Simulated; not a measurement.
Relaxed (100) slab cut from CoMo2S4 (space group C2/m (No. 12)); the slab's formula is CoMo4S8, its outer planes S (top) and S (bottom):

```yaml
crystal:
  lattice:
    - [3.20260, 0.00000, 0.00000]
    - [0.00000, 5.92053, 0.00000]
    - [0.00000, 0.00000, 24.04553]
  atoms:
    - { symbol: S, position: [0.00000, 0.36024, 0.31082] }
    - { symbol: S, position: [0.50000, 0.86429, 0.33201] }
    - { symbol: Mo, position: [0.50000, 0.47618, 0.37847] }
    - { symbol: Mo, position: [0.00000, 0.09308, 0.38619] }
    - { symbol: S, position: [0.00000, 0.70294, 0.44019] }
    - { symbol: S, position: [0.50000, 0.21813, 0.45353] }
    - { symbol: Co, position: [0.50000, 0.56256, 0.50000] }
    - { symbol: S, position: [0.50000, 0.90698, 0.54647] }
    - { symbol: S, position: [0.00000, 0.42217, 0.55981] }
    - { symbol: Mo, position: [0.00000, 0.03203, 0.61381] }
    - { symbol: Mo, position: [0.50000, 0.64893, 0.62153] }
    - { symbol: S, position: [0.50000, 0.26082, 0.66799] }
    - { symbol: S, position: [0.00000, 0.76487, 0.68918] }
```

Level of theory: DFT PBE, scalar-relativistic, plane waves, PAW. Cutoff 420 eV; k points 11×6×1 on the computed 13-atom cell (Γ-centred); Gaussian smearing, width 0.10 eV; no spin polarisation. The cell repeats along c with a dipole correction in the vacuum.

The potential is the smooth part; its values at the atoms depend on the PAW datasets.

Task: How does the plane-averaged electrostatic potential energy of an electron run along c, counted from the Fermi level?

Result:
| z (Å) | V (eV) |
| --- | --- |
| 2.67 | 5.61 |
| 2.97 | 5.61 |
| 3.27 | 5.61 |
| 3.56 | 5.61 |
| 3.86 | 5.61 |
| 4.16 | 5.61 |
| 4.45 | 5.60 |
| 4.75 | 5.60 |
| 5.05 | 5.59 |
| 5.34 | 5.57 |
| 5.64 | 5.52 |
| 5.94 | 5.38 |
| 6.23 | 5.04 |
| 6.53 | 4.16 |
| 6.83 | 1.88 |
| 7.12 | -1.30 |
| 7.42 | -4.42 |
| 7.72 | -6.43 |
| 8.02 | -6.58 |
| 8.31 | -7.25 |
| 8.61 | -10.74 |
| 8.91 | -15.06 |
| 9.20 | -17.03 |
| 9.50 | -14.57 |
| 9.80 | -9.59 |
| 10.09 | -6.75 |
| 10.39 | -7.20 |
| 10.69 | -7.73 |
| 10.98 | -7.02 |
| 11.28 | -5.28 |
| 11.58 | -4.20 |
| 11.87 | -4.08 |
| 12.17 | -4.08 |
| 12.47 | -4.20 |
| 12.76 | -5.28 |
| 13.06 | -7.02 |
| 13.36 | -7.73 |
| 13.66 | -7.20 |
| 13.95 | -6.75 |
| 14.25 | -9.59 |
| 14.55 | -14.57 |
| 14.84 | -17.03 |
| 15.14 | -15.06 |
| 15.44 | -10.74 |
| 15.73 | -7.25 |
| 16.03 | -6.58 |
| 16.33 | -6.43 |
| 16.62 | -4.42 |
| 16.92 | -1.30 |
| 17.22 | 1.88 |
| 17.51 | 4.16 |
| 17.81 | 5.04 |
| 18.11 | 5.38 |
| 18.41 | 5.52 |
| 18.70 | 5.57 |
| 19.00 | 5.59 |
| 19.30 | 5.60 |
| 19.59 | 5.60 |
| 19.89 | 5.61 |
| 20.19 | 5.61 |
| 20.48 | 5.61 |
| 20.78 | 5.61 |
| 21.08 | 5.61 |
| 21.37 | 5.61 |

The vacuum level lies 5.61 eV above the Fermi level.

Spin polarisation was left out, and a magnetic state may lie lower.

Wall time of the runs: PBE relaxation (13 atoms), 10 min; PBE cell relaxation (7 atoms), 36 min. They ran on one thread (processor not recorded). Each time covers all that its run computed. The program was a development build.
